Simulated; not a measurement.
## Bi₂Te₂Se: Te jump into a vacancy

Computed with DFT PBE, scalar-relativistic, plane waves, PAW. The runs took a 420 eV cutoff, a Γ-centred 3×3×4 mesh and Gaussian smearing (0.05 eV). Spin–orbit coupling is left out, which can shift energies with elements as heavy as these. No spin polarisation.

The perfect supercell:

```
Bi Te Se
1.0
    -8.70013    0.00000    0.00000
    -4.35006    7.53453    0.00000
    -4.35006    2.51151  -10.67426
Bi Te Se
8 8 4
Direct
  0.10842 0.60842 0.17473
  0.10842 0.10842 0.17473
  0.60842 0.60842 0.17473
  0.60842 0.10842 0.17473
  0.89158 0.39158 0.82527
  0.89158 0.89158 0.82527
  0.39158 0.39158 0.82527
  0.39158 0.89158 0.82527
  0.71997 0.21997 0.34008
  0.71997 0.71997 0.34008
  0.21997 0.21997 0.34008
  0.21997 0.71997 0.34008
  0.28003 0.78003 0.65992
  0.28003 0.28003 0.65992
  0.78003 0.78003 0.65992
  0.78003 0.28003 0.65992
  0.50000 0.00000 0.00000
  0.50000 0.50000 0.00000
  0.00000 0.00000 0.00000
  0.00000 0.50000 0.00000
```

Atom 9 (Te) is removed, leaving a vacancy without charge, and atom 14 jumps 4.24 Å into it. The vacancy and the half-way point are each relaxed at fixed cell, keeping their symmetry. The supercell is small, and one in 8 of its Te atoms is missing.

Q: How high does the half-way point lie?

A: 1.82 eV above the relaxed vacancy, with the jumping atom 0.00 Å off the straight line, where the cell's symmetry pins it, so a bent path, which could be lower, wasn't tried. This is the barrier if that point is a first-order saddle, which wasn't checked.

Cost: 2 runs of about 20 core-minutes in all, on AMD EPYC 9R05 (Zen 5) (shared hosts).